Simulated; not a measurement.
Crystal: CaHCl.

```xyz
6
Lattice="3.8510 0.0000 0.0000 0.0000 3.8510 0.0000 0.0000 0.0000 6.8610" Properties=species:S:1:pos:R:3 pbc="T T T"
Ca    1.9255    0.0000    5.8593
Ca    0.0000    1.9255    1.0017
Cl    1.9255    0.0000    2.0926
Cl    0.0000    1.9255    4.7684
H     1.9255    1.9255    0.0000
H     0.0000    0.0000    0.0000
```

| Quantity | Value |
| --- | --- |
| Program | unnamed code |
| Task | relaxation of cell and atoms |
| Functional | PBE |
| Potentials or basis | built-in PAW |
| Cutoff | 420 eV (not typed: the program's choice for these potentials) |
| k mesh | 7 × 7 × 4 |
| Occupations | fermi-dirac, width 0.05 eV |
| Spin | no spin polarisation |

At the start: volume 16.96 Å³/atom.

Question: How do energy, volume and symmetry change on relaxing?

Answer: It ends after 16 steps and the volume is 18.07 Å³/atom (+6.6 %); space group P4/nmm (No. 129, to 0.05 Å).

The path:
| step | energy change (eV) | largest force (eV/Å) | volume (Å³) |
| --- | --- | --- | --- |
| 1 | 0.0000 | 1.1448 | 101.75 |
| 2 | -0.3462 | 0.5223 | 106.71 |
| 3 | -0.4856 | 0.0989 | 103.83 |
| 4 | -0.4878 | 0.1235 | 102.04 |
| 5 | -0.4907 | 0.0089 | 102.82 |
| 6 | -0.4911 | 0.0106 | 102.85 |
| 7 | -0.4920 | 0.0171 | 103.29 |
| 8 | -0.4925 | 0.0039 | 104.10 |
| 9 | -0.4929 | 0.0028 | 105.06 |
| 10 | -0.4928 | 0.0043 | 105.94 |
| 11 | -0.4928 | 0.0032 | 106.14 |
| 12 | -0.4953 | 0.0028 | 106.14 |
| 13 | -0.4954 | 0.0185 | 106.78 |
| 14 | -0.4952 | 0.0331 | 108.36 |
| 15 | -0.4954 | 0.0056 | 108.42 |
| 16 | -0.4961 | 0.0056 | 108.42 |

Final structure:
```cif
data_structure
_symmetry_space_group_name_H-M 'P 1'
_symmetry_Int_Tables_number 1
_cell_length_a 3.7422
_cell_length_b 3.7422
_cell_length_c 7.7425
_cell_angle_alpha 90.000
_cell_angle_beta 90.000
_cell_angle_gamma 90.000
_cell_volume 108.42
loop_
_atom_site_label
_atom_site_type_symbol
_atom_site_fract_x
_atom_site_fract_y
_atom_site_fract_z
_atom_site_occupancy
Ca1 Ca 0.50000 0.00000 0.82731 1
Ca2 Ca 0.00000 0.50000 0.17269 1
Cl1 Cl 0.50000 0.00000 0.32366 1
Cl2 Cl 0.00000 0.50000 0.67634 1
H1 H 0.50000 0.50000 0.00000 1
H2 H 0.00000 0.00000 0.00000 1
```

Caveat: the plane-wave basis is chosen anew once the cell has moved, so the energies of steps on either side of that aren't comparable.

A run of the PBE cell relaxation behind this (6 atoms in its input) took 57 s (wall time) on one thread of Intel Xeon at 2.3 GHz, with a peak memory of 0.41 GiB. Launch command: `dft run input.yaml --threads 1 --pin off --max-ram 3584MiB --backend cpu --events-out ev --progress --plain --runs-dir out`. The host was shared with other jobs. The program was a development build.
